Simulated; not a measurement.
A plane-wave DFT run (scalar-relativistic PAW potentials unless the input names others): input and command.

```yaml
crystal:
  lattice:
    - [0.0, -2.7693791918, -2.7693791918]
    - [0.0, 2.7693791918, -2.7693791918]
    - [5.5387583836, 0.0, 0.0]
  atoms:
    - { symbol: Hg, position: [-1.05231e-05, 1.80371e-05, -8.9849e-06] }
    - { symbol: Hg, position: [0.5000106096, 0.4999686732, 0.4999911143] }
    - { symbol: F, position: [0.0001989849, 0.5012106126, 0.7499066233] }
    - { symbol: F, position: [0.4998034826, -0.0012021599, 0.2501177592] }
    - { symbol: F, position: [0.9998166219, 0.4988161836, 0.2498874122] }
    - { symbol: F, position: [0.500180824, 0.0011886535, 0.750106076] }
basis:
  ecutwfc: 420
kpoints:
  mp_grid: { grid: [6, 6, 6] }
hamiltonian:
  xc: pbesol
scf:
  occupations: { method: gaussian, width: 0.05 }
  algorithm: direct_min
output:
  forces: true
  eigenvalues: true
  stress: true
```

```bash
dft run input.yaml --threads 1 --pin off --max-ram 2560MiB --backend cpu --events-out ev --progress --plain --runs-dir out
```

Abridged log:
```
Basis set: ecut = 420 eV, 1675 PW (Γ), exchange–correlation on 54×54×80 points (8 copies of the dense FFT grid, shifted against one another)
Bands: 41, of which v1, the nominal top of the filled ones, is band 34 counted from 1 (33 counted from 0)
Symmetry: 1 space group operations
k-points: 112 of 216 (time reversal used)
SCF iter   1: F=—  HF=-30535.088941 eV  |F-HF|=—  |Δ(HF+E_count)|=         —  Δρ=1.67e-2  dr2=1.55e-1  ethr=1.77e-3  ⟨swp⟩=10.2  Hψ=20352  notcnv=0
SCF iter   2: F=—  HF=-30535.066714 eV  |F-HF|=—  |Δ(HF+E_count)|=   2.22e-2  Δρ=1.21e-2  dr2=6.25e-2  ethr=2.29e-4  ⟨swp⟩=4.6  Hψ=13083  notcnv=0  defer=31
SCF iter   3: F=—  HF=-30535.047829 eV  |F-HF|=—  |Δ(HF+E_count)|=   1.89e-2  Δρ=1.19e-3  dr2=1.10e-3  ethr=1.60e-6  ⟨swp⟩=2.2  Hψ=18050  notcnv=0  defer=3
SCF iter   4: F=—  HF=-30535.047384 eV  |F-HF|=—  |Δ(HF+E_count)|=   4.45e-4  Δρ=3.02e-5  dr2=6.47e-7  ethr=1.60e-6  ⟨swp⟩=2.0  Hψ=8412  notcnv=0  defer=4
SCF iter   5: F=-30535.047384 eV  HF=-30535.047384 eV  |F-HF|=2.36e-8  |Δ(HF+E_count)|=   6.04e-8  Δρ=8.99e-6  dr2=2.68e-8  ethr=9.52e-10  ⟨swp⟩=3.6  Hψ=11652  notcnv=0  defer=2
the search or the solves at the SCF's close seem to have found levels that the self-consistency loop had missed (the run counts 1). By its estimate they hold under 1e-12 electrons; where the run keeps them, the occupations were computed again with them
SCF 1 converged in 5 iterations: F = -30535.047384 eV  dr2 = 2.68e-8
  Residual-converged pass: ⟨swp⟩=3.0  Hψ=10257  notcnv=0  max |occ|·‖R‖ = 6.1e-6 eV (tolerance 6.7e-6 eV) dr2=2.65e-8  dr2_onsite=4.54e-9  max |Δocc| = 1.7e-33
SCF converged after 5 iterations
Stability not checked: this state was not tested for a lower state beside it, because a direct minimisation reached the state, and no test of it is asked (direct_minimisation; see scf.lower_state_search)
Free energy (F): -30535.047384 eV
Harris-Foulkes:  -30535.047384 eV  (|F-HF|=2.36e-8)
Internal energy: -30535.047384 eV  (E = F + TS)
E sigma→0 (E₀):  -30535.047384 eV
Fermi energy:    7.257215 eV
--- Forces (eV/Å), atoms counted from 1 ---
  atom   1  Hg     0.00031613    -0.00016911     0.00006663
  atom   2  Hg     0.00027884     0.00032462    -0.00023857
  atom   3  F     -0.00013693    -0.00084543     0.00136365
  atom   4  F     -0.00047431     0.00077396    -0.00123059
  atom   5  F      0.00036984     0.00084185    -0.00101706
  atom   6  F     -0.00035326    -0.00092580     0.00105609
--- Stress (GPa, compression-positive) ---
        0.009313       0.000015      -0.000003
        0.000015       0.009906       0.000172
       -0.000003       0.000172       0.009979
  P = ⅓ Tr σ = 0.0097 GPa (0.097 kbar)
```

Apart from outputs, empty bands and the relaxation, which only the reference makes, the input differs from a reference run on usual settings in scf.algorithm: not typed → "direct_min". The reference, at the same geometry, ended its own course with pressure 0.01 GPa, largest force 0.002 eV/Å, gap on the mesh 0.80 eV. This run converged in 5 SCF iterations with an energy at zero smearing within 0.01 meV/atom of the reference's, pressure 0.01 GPa, largest force 0.002 eV/Å, gap on the mesh 0.80 eV.

The run took 88 s on 1 thread of Arm Neoverse V2 (shared host), peak memory 0.93 GiB.